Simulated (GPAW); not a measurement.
# HfTe3: band structure with PBEsol

The system is HfTe3.

```
Hf Te
1.0
     5.94675    0.00000    0.00000
     0.00000    3.98451    0.00000
    -1.41911    0.00000   10.32160
Hf Te
2 6
Direct
  0.71275 0.25000 0.84097
  0.28725 0.75000 0.15903
  0.09764 0.25000 0.32667
  0.90236 0.75000 0.67333
  0.23738 0.25000 0.95047
  0.76262 0.75000 0.04953
  0.56135 0.25000 0.32003
  0.43865 0.75000 0.67997
```

The cell is a database's computed one.

| Property | Result |
| --- | --- |
| Program | GPAW 26.7.0 |
| Task | band structure |
| Functional | PBEsol |
| Potentials or basis | PAW data sets generated in the run's folder for this functional |
| Cutoff | 600 eV |
| Basis | pw |
| k mesh | 3 × 5 × 2 |
| Occupations | fermi-dirac, width 0.05 eV |
| Spin | no spin polarisation |
| Maxiter | 150 |
| Band path | GYHCEM1AXH1,MDZ,YD |
| Band points | 100 |

```
Pressure                : -2.7 GPa
Largest force           : 0.217 eV/Å
Band gap along the path : none (metal or under the smearing width)
```

Forces on the atoms (eV/Å):
```
Hf   0.008  0.000  0.012
Hf  -0.008  0.000 -0.012
Te  -0.183  0.000 -0.111
Te   0.183  0.000  0.111
Te  -0.001  0.000 -0.003
Te   0.001  0.000  0.003
Te   0.196  0.000 -0.093
Te  -0.196  0.000  0.093
```

Stress tensor (GPa, compression positive):
```
-4.13  0.00  0.03
 0.00 -2.22  0.00
 0.03  0.00 -1.73
```

Levels at the corners of the path, in eV from the Fermi level:
```
point  band 28  band 29  band 30  band 31  band 32  band 33  band 34  band 35
    Γ    -0.72    -0.13     0.03     0.14     0.55     1.75     2.01     2.15
    Y    -0.72    -0.20    -0.11    -0.06     0.71     1.98     2.05     2.13
    H    -1.38    -0.57    -0.57    -0.46    -0.37     0.55     0.69     1.47
    C    -1.56    -0.59    -0.58    -0.50    -0.44     0.58     0.65     1.48
    E    -1.77    -1.63    -1.63    -0.50    -0.50     1.81     1.81     2.08
   M1    -1.79    -1.63    -1.63    -0.44    -0.44     1.76     1.76     2.08
    A    -1.84    -1.79    -1.79    -0.51    -0.51     1.70     1.70     1.98
    X    -1.43    -0.54    -0.46    -0.29    -0.21     0.58     0.64     1.36
   H1    -1.38    -0.57    -0.57    -0.46    -0.37     0.55     0.69     1.47
    M    -1.79    -1.63    -1.63    -0.44    -0.44     1.76     1.76     2.08
    D    -2.27    -1.42    -1.42     1.63     1.63     2.10     2.10     2.50
    Z    -2.22    -1.42    -1.42     1.61     1.61     2.03     2.03     2.46
    Y    -0.72    -0.20    -0.11    -0.06     0.71     1.98     2.05     2.13
    D    -2.27    -1.42    -1.42     1.63     1.63     2.10     2.10     2.50
```

Wall time 16 min on 1 thread of Arm Neoverse V2 (shared host), peak memory 1.9 GiB.

Caveat: spin-orbit coupling is left out, which moves the levels of the heavy elements; this functional lacks dispersion, which binds the layers, so the pressure and a relaxed spacing across them are unreliable.
